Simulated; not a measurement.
# LaN: what the functional changes

Aim: hold the geometry of LaN and change the functional (LDA, PBEsol, r²SCAN), with LAPW and PAW, to see how pressure and electronic structure move. Some runs scale the volume too.

Program: an electronic-structure code. Level of theory: DFT, scalar-relativistic, functionals as named in each step. These are calculated values, not measurements.

## Step 1: The starting structure

Symmetry: Fm-3m, No. 225, cubic system. Conventional cell: a = 5.290 Å, b = 5.290 Å, c = 5.290 Å, α = 90.00°, β = 90.00°, γ = 90.00°. La (site symmetry m-3m) has 6 N at 2.65 Å as nearest neighbours. N (site symmetry m-3m) is surrounded by 6 La at 2.65 Å.

Coordinates:

```cif
data_structure
_symmetry_space_group_name_H-M 'P 1'
_symmetry_Int_Tables_number 1
_cell_length_a 3.7406
_cell_length_b 3.7406
_cell_length_c 3.7406
_cell_angle_alpha 60.000
_cell_angle_beta 60.000
_cell_angle_gamma 60.000
_cell_volume 37.01
loop_
_atom_site_label
_atom_site_type_symbol
_atom_site_fract_x
_atom_site_fract_y
_atom_site_fract_z
_atom_site_occupancy
La1 La 0.00000 0.00000 0.00000 1
N1 N 0.50000 0.50000 0.50000 1
```

Atoms are numbered in the order of the input: La1, N2.

## Step 2: LDA, LAPW

Input file input.yaml:

```yaml
crystal:
  lattice:
    - [0.0, 2.645, 2.645]
    - [2.645, 0.0, 2.645]
    - [2.645, 2.645, 0.0]
  atoms:
    - { symbol: La, position: [0.0, 0.0, 0.0] }
    - { symbol: "N", position: [0.5, 0.5, 0.5] }
kpoints:
  mp_grid: { grid: [9, 9, 9] }
  band_path:
    path:
      - [0.0, 0.0, 0.0]
      - [0.5, 0.0, 0.5]
      - [0.625, 0.25, 0.625]
      - [0.375, 0.375, 0.75]
      - [0.0, 0.0, 0.0]
      - [0.5, 0.5, 0.5]
      - [0.5, 0.25, 0.75]
      - [0.5, 0.0, 0.5]
    npoints: 5
scf:
  occupations: { method: fermi_dirac, width: 0.03 }
hamiltonian:
  xc: lda
  pseudopotentials: { kind: all_electron, lapw: { basis_error: 0.0005 } }
output:
  forces: true
  stress: true
  eigenvalues: true
```

Log (excerpt; [...] marks lines left out):

```text
LAPW: plane waves up to 7.712 Å⁻¹, error target 5.0e-4 eV per atom; small_component_spin mean_spin; N in spheres of 1.222 Å, 7 of its electrons in bands, Dirac shells []; La in spheres of 1.423 Å, 29 of its electrons in bands, Dirac shells []
[...]
Pseudopotentials: kind: all_electron
Pseudopotential: La, LAPW, valence charge 29, Koelling and Harmon's equation, gaussian nucleus
Pseudopotential: N, LAPW, valence charge 7, Koelling and Harmon's equation, gaussian nucleus
Functional definition: SPW92
[...]
Crystal: 2 atoms, lattice volume = 37.009 Å³
Basis set: ecut = 226.6041740997589 eV, 283 PW (Γ), exchange–correlation at level 2
Bands: 22, of which v1, the nominal top of the filled ones, is band 18 counted from 1 (17 counted from 0)
Symmetry: 48 space group operations
Space group: Fm-3m (ITA 225), of the structure as read, at distance tolerance 3.3e-5 Å
k-points: 35 of 729
[...]
SCF iter   1: F=—  HF=-232419.615463 eV  |F-HF|=—  |Δ(HF+E_count)|=         —  Δρ=9.04e-2  dr2=5.14e0  ethr=1.43e-2  ⟨swp⟩=2.0  Hψ=5201  notcnv=0
[...]
the basis was enlarged: its passes take 302.0 KiB over the memory plan, 1 of 1 planned eigensolver slots
[...]
SCF iter  10: F=-232417.208221 eV  HF=-232417.208221 eV  |F-HF|=1.92e-9  |Δ(HF+E_count)|=   1.83e-7  Δρ=1.38e-6  dr2=1.27e-9  ethr=1.37e-9  ⟨swp⟩=3.0  Hψ=2534  notcnv=0
[...]
NSCF: frozen V_eff on 36 k-points
SCF converged after 10 iterations
Free energy (F): -232417.208221 eV
[...]
E sigma→0 (E₀):  -232417.207771 eV
Entropy (-TS):   -0.000900 eV (-0.450 meV/atom)
Fermi energy:    14.472816 eV
[...]
--- Forces (eV/Å), atoms counted from 1 ---
  atom   1  La    -0.00000000    -0.00000000    -0.00000000
  atom   2  N      0.00000000    -0.00000000    -0.00000000
[...]
--- Stress (GPa, compression-positive) ---
       -5.426925       0.000000       0.000000
        0.000000      -5.426925      -0.000000
        0.000000      -0.000000      -5.426925
  P = ⅓ Tr σ = -5.4269 GPa (-54.269 kbar)
--- Band table (eV; the first three rows and the last of 35) ---
  k-point 0: bands = ["-356.9674", "-242.2681", "-176.1380", "-176.1380", "-176.1380", "-80.5215", "-80.5215", "-80.5215", "-80.4989", "-80.4989", "-16.6939", "0.3366", "0.3366", "0.3366", "2.7988", "14.0232", "14.0232", "14.0232", "17.2266", "17.2266", "17.2266", "17.4320"]
[...]
```

It took 11 s on 1 thread, shared host.

Result: pressure -5.43 GPa; no gap.

## Step 3: LDA, PAW

Changes to input.yaml since step 2:

```diff
@@ -25,3 +25,3 @@
   xc: lda
-  pseudopotentials: { kind: all_electron, lapw: { basis_error: 0.0005 } }
+  pseudopotentials: { kind: paw }
 output:
@@ -30 +30,2 @@
   eigenvalues: true
+  efg: { contact_densities: true }
```

Log (excerpt; [...] marks lines left out):

```text
La: output.efg is read without spin–orbit coupling, which moves field gradients at and beside such atoms by some per cent and up to a factor of two; PAW files take it under magnetization.noncollinear and magnetization.spin_orbit
[...]
Pseudopotentials: kind: paw
Pseudopotential: La, paw, valence charge 11, recommended cutoff 420 eV (normal)
Pseudopotential: N, paw, valence charge 5, recommended cutoff 420 eV (normal)
Functional definition: SPW92
[...]
Crystal: 2 atoms, lattice volume = 37.009 Å³
Basis set: ecut = 420 eV, 725 PW (Γ)
Bands: 12, of which v1, the nominal top of the filled ones, is band 8 counted from 1 (7 counted from 0)
Symmetry: 48 space group operations
Space group: Fm-3m (ITA 225), of the structure as read, at distance tolerance 3.3e-5 Å
k-points: 35 of 729
[...]
Fermi energy:    11.412439 eV
[...]
--- Forces (eV/Å), atoms counted from 1 ---
  atom   1  La     0.00000000    -0.00000000     0.00000000
  atom   2  N      0.00000000    -0.00000000     0.00000000
[...]
--- Stress (GPa, compression-positive) ---
       -5.489427      -0.000000      -0.000000
       -0.000000      -5.489427       0.000000
       -0.000000      -0.000000      -5.489427
  P = ⅓ Tr σ = -5.4894 GPa (-54.894 kbar)
--- PAW observables at the nuclei: V_zz in 10²¹ V/m², potentials from the cell's mean, atoms counted from 1 ---
  atom   1  La V_zz =    -0.000000   η = 0.0000   by run symmetry: forbidden
            electrostatic potential = -9879.293847 V   contact ρ = 2238440.841896 e/Å³
  atom   2  N  V_zz =    -0.000000   η = 0.0000   by run symmetry: forbidden
            electrostatic potential = -521.626408 V   contact ρ = 1393.447493 e/Å³
--- Band table (eV; the first three rows and the last of 35) ---
  k-point 0: bands = ["-19.7590", "-2.7261", "-2.7261", "-2.7261", "-0.2631", "10.9625", "10.9625", "10.9625", "14.1686", "14.1686", "14.1686", "14.3603"]
[...]
```

It took 3.4 s on 1 thread, shared host.

Result: pressure -5.49 GPa; no gap.

## Step 4: LDA, LAPW, volume × 1.04

Input file input.yaml:

```yaml
crystal:
  lattice:
    - [0.0, 2.6798066231, 2.6798066231]
    - [2.6798066231, 0.0, 2.6798066231]
    - [2.6798066231, 2.6798066231, 0.0]
  atoms:
    - { symbol: La, position: [0.0, 0.0, 0.0] }
    - { symbol: "N", position: [0.5, 0.5, 0.5] }
kpoints:
  mp_grid: { grid: [9, 9, 9] }
scf:
  occupations: { method: fermi_dirac, width: 0.03 }
hamiltonian:
  xc: lda
  pseudopotentials: { kind: all_electron, lapw: { basis_error: 0.0005 } }
output:
  forces: true
  stress: true
  eigenvalues: true
```

Log (excerpt; [...] marks lines left out):

```text
LAPW: plane waves up to 7.598 Å⁻¹, error target 5.0e-4 eV per atom; small_component_spin mean_spin; N in spheres of 1.240 Å, 7 of its electrons in bands, Dirac shells []; La in spheres of 1.440 Å, 29 of its electrons in bands, Dirac shells []
[...]
Pseudopotentials: kind: all_electron
Pseudopotential: La, LAPW, valence charge 29, Koelling and Harmon's equation, gaussian nucleus
Pseudopotential: N, LAPW, valence charge 7, Koelling and Harmon's equation, gaussian nucleus
Functional definition: SPW92
[...]
Crystal: 2 atoms, lattice volume = 38.489 Å³
Basis set: ecut = 219.93027267352835 eV, 283 PW (Γ), exchange–correlation at level 2
Bands: 22, of which v1, the nominal top of the filled ones, is band 18 counted from 1 (17 counted from 0)
Symmetry: 48 space group operations
Space group: Fm-3m (ITA 225), of the structure as read, at distance tolerance 3.4e-5 Å
k-points: 35 of 729
[...]
the basis was enlarged: its passes take 303.9 KiB over the memory plan, 1 of 1 planned eigensolver slots
[...]
SCF iter  10: F=-232417.138897 eV  HF=-232417.138897 eV  |F-HF|=3.46e-9  |Δ(HF+E_count)|=   1.68e-7  Δρ=1.45e-6  dr2=1.49e-9  ethr=1.55e-9  ⟨swp⟩=3.0  Hψ=2535  notcnv=0
[...]
SCF converged after 10 iterations
Free energy (F): -232417.138897 eV
[...]
E sigma→0 (E₀):  -232417.138669 eV
Entropy (-TS):   -0.000457 eV (-0.229 meV/atom)
Fermi energy:    13.775785 eV
[...]
--- Forces (eV/Å), atoms counted from 1 ---
  atom   1  La     0.00000000     0.00000000     0.00000000
  atom   2  N     -0.00000000    -0.00000000    -0.00000000
[...]
--- Stress (GPa, compression-positive) ---
       -9.459156       0.000000      -0.000000
        0.000000      -9.459156      -0.000000
       -0.000000      -0.000000      -9.459156
  P = ⅓ Tr σ = -9.4592 GPa (-94.592 kbar)
--- Band table (eV; the first three rows and the last of 35) ---
[... band rows left out ...]
[...]
```

Run time: 6.7 s. Hardware: 1 thread, shared host.

In short: pressure -9.46 GPa; gap on the k mesh 0.14 eV (an odd mesh misses the zone boundary).

## Step 5: LDA, PAW, volume × 1.04

Changes to input.yaml since step 4:

```diff
@@ -14,3 +14,3 @@
   xc: lda
-  pseudopotentials: { kind: all_electron, lapw: { basis_error: 0.0005 } }
+  pseudopotentials: { kind: paw }
 output:
@@ -19 +19,2 @@
   eigenvalues: true
+  efg: { contact_densities: true }
```

Log (excerpt; [...] marks lines left out):

```text
La: output.efg is read without spin–orbit coupling, which moves field gradients at and beside such atoms by some per cent and up to a factor of two; PAW files take it under magnetization.noncollinear and magnetization.spin_orbit
[...]
Pseudopotentials: kind: paw
Pseudopotential: La, paw, valence charge 11, recommended cutoff 420 eV (normal)
Pseudopotential: N, paw, valence charge 5, recommended cutoff 420 eV (normal)
Functional definition: SPW92
[...]
Crystal: 2 atoms, lattice volume = 38.489 Å³
Basis set: ecut = 420 eV, 749 PW (Γ)
Bands: 12, of which v1, the nominal top of the filled ones, is band 8 counted from 1 (7 counted from 0)
Symmetry: 48 space group operations
Space group: Fm-3m (ITA 225), of the structure as read, at distance tolerance 3.4e-5 Å
k-points: 35 of 729
[...]
Fermi energy:    10.832820 eV
[...]
--- Forces (eV/Å), atoms counted from 1 ---
  atom   1  La     0.00000000    -0.00000000    -0.00000000
  atom   2  N      0.00000000    -0.00000000    -0.00000000
[...]
--- Stress (GPa, compression-positive) ---
       -9.513523      -0.000000       0.000000
        0.000000      -9.513523       0.000000
        0.000000      -0.000000      -9.513523
  P = ⅓ Tr σ = -9.5135 GPa (-95.135 kbar)
--- PAW observables at the nuclei: V_zz in 10²¹ V/m², potentials from the cell's mean, atoms counted from 1 ---
  atom   1  La V_zz =    -0.000000   η = 0.0000   by run symmetry: forbidden
            electrostatic potential = -9878.389324 V   contact ρ = 2238439.652669 e/Å³
  atom   2  N  V_zz =    -0.000000   η = 0.0000   by run symmetry: forbidden
            electrostatic potential = -520.879381 V   contact ρ = 1393.493769 e/Å³
--- Band table (eV; the first three rows and the last of 35) ---
  k-point 0: bands = ["-20.4140", "-3.4455", "-3.4455", "-3.4455", "-0.7408", "10.4666", "10.4666", "10.4666", "13.5837", "13.5837", "13.5837", "13.7170"]
[...]
```

It took 2.8 s on 1 thread, shared host.

This run gives: pressure -9.51 GPa; gap on the k mesh 0.14 eV (an odd mesh misses the zone boundary).

## Step 6: PBEsol, LAPW

Input file input.yaml:

```yaml
crystal:
  lattice:
    - [0.0, 2.645, 2.645]
    - [2.645, 0.0, 2.645]
    - [2.645, 2.645, 0.0]
  atoms:
    - { symbol: La, position: [0.0, 0.0, 0.0] }
    - { symbol: "N", position: [0.5, 0.5, 0.5] }
kpoints:
  mp_grid: { grid: [9, 9, 9] }
  band_path:
    path:
      - [0.0, 0.0, 0.0]
      - [0.5, 0.0, 0.5]
      - [0.625, 0.25, 0.625]
      - [0.375, 0.375, 0.75]
      - [0.0, 0.0, 0.0]
      - [0.5, 0.5, 0.5]
      - [0.5, 0.25, 0.75]
      - [0.5, 0.0, 0.5]
    npoints: 5
scf:
  occupations: { method: fermi_dirac, width: 0.03 }
hamiltonian:
  xc: pbesol
  pseudopotentials: { kind: all_electron, lapw: { basis_error: 0.0005 } }
output:
  forces: true
  stress: true
  eigenvalues: true
```

Log (excerpt; [...] marks lines left out):

```text
LAPW: plane waves up to 7.710 Å⁻¹, error target 5.0e-4 eV per atom; small_component_spin mean_spin; N in spheres of 1.222 Å, 7 of its electrons in bands, Dirac shells []; La in spheres of 1.423 Å, 29 of its electrons in bands, Dirac shells []
[...]
Pseudopotentials: kind: all_electron
Pseudopotential: La, LAPW, valence charge 29, Koelling and Harmon's equation, gaussian nucleus
Pseudopotential: N, LAPW, valence charge 7, Koelling and Harmon's equation, gaussian nucleus
Functional definition: PBEsol
[...]
Crystal: 2 atoms, lattice volume = 37.009 Å³
Basis set: ecut = 226.47598852528347 eV, 283 PW (Γ), exchange–correlation at level 2
Bands: 22, of which v1, the nominal top of the filled ones, is band 18 counted from 1 (17 counted from 0)
Symmetry: 48 space group operations
Space group: Fm-3m (ITA 225), of the structure as read, at distance tolerance 3.3e-5 Å
k-points: 35 of 729
[...]
the basis was enlarged: its passes take 307.6 KiB over the memory plan, 1 of 1 planned eigensolver slots
[...]
SCF iter   9: F=-232506.743553 eV  HF=-232506.743553 eV  |F-HF|=1.88e-8  |Δ(HF+E_count)|=   1.64e-7  Δρ=5.36e-6  dr2=1.86e-8  ethr=3.06e-9  ⟨swp⟩=2.7  Hψ=2498  notcnv=0
[...]
NSCF: frozen V_eff on 36 k-points
SCF converged after 9 iterations
Free energy (F): -232506.743553 eV
[...]
E sigma→0 (E₀):  -232506.743097 eV
Entropy (-TS):   -0.000912 eV (-0.456 meV/atom)
Fermi energy:    14.636251 eV
[...]
--- Forces (eV/Å), atoms counted from 1 ---
  atom   1  La    -0.00000000     0.00000000    -0.00000000
  atom   2  N      0.00000000    -0.00000000     0.00000000
[...]
--- Stress (GPa, compression-positive) ---
       -2.812647       0.000000       0.000000
        0.000000      -2.812647      -0.000000
        0.000000      -0.000000      -2.812647
  P = ⅓ Tr σ = -2.8126 GPa (-28.126 kbar)
--- Band table (eV; the first three rows and the last of 35) ---
[... band rows left out ...]
[...]
```

Run time: 8.8 s. Hardware: 1 thread, shared host.

In short: pressure -2.81 GPa; no gap.

## Step 7: PBEsol, PAW

Changes to input.yaml since step 6:

```diff
@@ -25,3 +25,3 @@
   xc: pbesol
-  pseudopotentials: { kind: all_electron, lapw: { basis_error: 0.0005 } }
+  pseudopotentials: { kind: paw }
 output:
@@ -30 +30,2 @@
   eigenvalues: true
+  efg: { contact_densities: true }
```

Log (excerpt; [...] marks lines left out):

```text
La: output.efg is read without spin–orbit coupling, which moves field gradients at and beside such atoms by some per cent and up to a factor of two; PAW files take it under magnetization.noncollinear and magnetization.spin_orbit
[...]
Pseudopotentials: kind: paw
Pseudopotential: La, paw, valence charge 11, recommended cutoff 420 eV (normal)
Pseudopotential: N, paw, valence charge 5, recommended cutoff 420 eV (normal)
Functional definition: PBEsol
[...]
Crystal: 2 atoms, lattice volume = 37.009 Å³
Basis set: ecut = 420 eV, 725 PW (Γ), exchange–correlation on 54×54×54 points (8 copies of the dense FFT grid, shifted against one another)
Bands: 12, of which v1, the nominal top of the filled ones, is band 8 counted from 1 (7 counted from 0)
Symmetry: 48 space group operations
Space group: Fm-3m (ITA 225), of the structure as read, at distance tolerance 3.3e-5 Å
k-points: 35 of 729
[...]
Fermi energy:    11.578534 eV
[...]
--- Forces (eV/Å), atoms counted from 1 ---
  atom   1  La    -0.00000000     0.00000000     0.00000000
  atom   2  N      0.00000000    -0.00000000     0.00000000
[...]
--- Stress (GPa, compression-positive) ---
       -2.870668      -0.000000      -0.000000
        0.000000      -2.870668       0.000000
        0.000000      -0.000000      -2.870668
  P = ⅓ Tr σ = -2.8707 GPa (-28.707 kbar)
--- PAW observables at the nuclei: V_zz in 10²¹ V/m², potentials from the cell's mean, atoms counted from 1 ---
  atom   1  La V_zz =    -0.000000   η = 0.0000   by run symmetry: forbidden
            electrostatic potential = -9879.025912 V   contact ρ = 2244027.399361 e/Å³
  atom   2  N  V_zz =    +0.000000   η = 0.0000   by run symmetry: forbidden
            electrostatic potential = -521.380255 V   contact ρ = 1407.047978 e/Å³
--- Band table (eV; the first three rows and the last of 35) ---
  k-point 0: bands = ["-19.5580", "-2.5670", "-2.5670", "-2.5670", "-0.2557", "11.1386", "11.1386", "11.1386", "14.3468", "14.3468", "14.3468", "14.5995"]
[...]
```

Wall time 7.6 s (1 thread, shared host).

Result: pressure -2.87 GPa; no gap.

## Step 8: PBEsol, LAPW, volume × 0.96

Input file input.yaml:

```yaml
crystal:
  lattice:
    - [0.0, 2.6092523746, 2.6092523746]
    - [2.6092523746, 0.0, 2.6092523746]
    - [2.6092523746, 2.6092523746, 0.0]
  atoms:
    - { symbol: La, position: [0.0, 0.0, 0.0] }
    - { symbol: "N", position: [0.5, 0.5, 0.5] }
kpoints:
  mp_grid: { grid: [9, 9, 9] }
scf:
  occupations: { method: fermi_dirac, width: 0.03 }
hamiltonian:
  xc: pbesol
  pseudopotentials: { kind: all_electron, lapw: { basis_error: 0.0005 } }
output:
  forces: true
  stress: true
  eigenvalues: true
```

Log (excerpt; [...] marks lines left out):

```text
LAPW: plane waves up to 7.831 Å⁻¹, error target 5.0e-4 eV per atom; small_component_spin mean_spin; N in spheres of 1.204 Å, 7 of its electrons in bands, Dirac shells []; La in spheres of 1.405 Å, 29 of its electrons in bands, Dirac shells []
[...]
Pseudopotentials: kind: all_electron
Pseudopotential: La, LAPW, valence charge 29, Koelling and Harmon's equation, gaussian nucleus
Pseudopotential: N, LAPW, valence charge 7, Koelling and Harmon's equation, gaussian nucleus
Functional definition: PBEsol
[...]
Crystal: 2 atoms, lattice volume = 35.529 Å³
Basis set: ecut = 233.65034698817502 eV, 283 PW (Γ), exchange–correlation at level 2
Bands: 22, of which v1, the nominal top of the filled ones, is band 18 counted from 1 (17 counted from 0)
Symmetry: 48 space group operations
Space group: Fm-3m (ITA 225), of the structure as read, at distance tolerance 3.3e-5 Å
k-points: 35 of 729
[...]
the basis was enlarged: its passes take 307.6 KiB over the memory plan, 1 of 1 planned eigensolver slots
[...]
SCF iter   9: F=-232506.745621 eV  HF=-232506.745621 eV  |F-HF|=1.18e-8  |Δ(HF+E_count)|=   2.67e-7  Δρ=4.63e-6  dr2=1.32e-8  ethr=1.43e-9  ⟨swp⟩=2.8  Hψ=2499  notcnv=0
[...]
SCF converged after 9 iterations
Free energy (F): -232506.745621 eV
[...]
E sigma→0 (E₀):  -232506.745242 eV
Entropy (-TS):   -0.000756 eV (-0.378 meV/atom)
Fermi energy:    15.480775 eV
[...]
--- Forces (eV/Å), atoms counted from 1 ---
  atom   1  La    -0.00000000    -0.00000000     0.00000000
  atom   2  N      0.00000000    -0.00000000     0.00000000
[...]
--- Stress (GPa, compression-positive) ---
        2.592721       0.000000       0.000000
        0.000000       2.592721       0.000000
        0.000000       0.000000       2.592721
  P = ⅓ Tr σ = 2.5927 GPa (25.927 kbar)
--- Band table (eV; the first three rows and the last of 35) ---
[... band rows left out ...]
[...]
```

Wall time 7.2 s (1 thread, shared host).

Read from it: pressure 2.59 GPa; no gap.

## Step 9: PBEsol, PAW, volume × 0.96

Changes to input.yaml since step 8:

```diff
@@ -14,3 +14,3 @@
   xc: pbesol
-  pseudopotentials: { kind: all_electron, lapw: { basis_error: 0.0005 } }
+  pseudopotentials: { kind: paw }
 output:
@@ -19 +19,2 @@
   eigenvalues: true
+  efg: { contact_densities: true }
```

Log (excerpt; [...] marks lines left out):

```text
La: output.efg is read without spin–orbit coupling, which moves field gradients at and beside such atoms by some per cent and up to a factor of two; PAW files take it under magnetization.noncollinear and magnetization.spin_orbit
[...]
Pseudopotentials: kind: paw
Pseudopotential: La, paw, valence charge 11, recommended cutoff 420 eV (normal)
Pseudopotential: N, paw, valence charge 5, recommended cutoff 420 eV (normal)
Functional definition: PBEsol
[...]
Crystal: 2 atoms, lattice volume = 35.529 Å³
Basis set: ecut = 420 eV, 725 PW (Γ), exchange–correlation on 50×50×50 points (8 copies of the dense FFT grid, shifted against one another)
Bands: 12, of which v1, the nominal top of the filled ones, is band 8 counted from 1 (7 counted from 0)
Symmetry: 48 space group operations
Space group: Fm-3m (ITA 225), of the structure as read, at distance tolerance 3.3e-5 Å
k-points: 35 of 729
[...]
Fermi energy:    12.296308 eV
[...]
--- Forces (eV/Å), atoms counted from 1 ---
  atom   1  La    -0.00000000     0.00000000     0.00000000
  atom   2  N      0.00000000    -0.00000000    -0.00000000
[...]
--- Stress (GPa, compression-positive) ---
        2.531937      -0.000000      -0.000000
        0.000000       2.531937       0.000000
        0.000000      -0.000000       2.531937
  P = ⅓ Tr σ = 2.5319 GPa (25.319 kbar)
--- PAW observables at the nuclei: V_zz in 10²¹ V/m², potentials from the cell's mean, atoms counted from 1 ---
  atom   1  La V_zz =    -0.000000   η = 0.0000   by run symmetry: forbidden
            electrostatic potential = -9880.009813 V   contact ρ = 2244028.712697 e/Å³
  atom   2  N  V_zz =    -0.000000   η = 0.0000   by run symmetry: forbidden
            electrostatic potential = -522.204645 V   contact ρ = 1407.005816 e/Å³
--- Band table (eV; the first three rows and the last of 35) ---
  k-point 0: bands = ["-18.8636", "-1.7950", "-1.7950", "-1.7950", "0.2782", "11.6814", "11.6814", "11.6814", "14.9707", "14.9707", "14.9707", "15.2837"]
[...]
```

Wall time 3.1 s (1 thread, shared host).

Read from it: pressure 2.53 GPa; no gap.

(Part 1 of 2 ends here.)
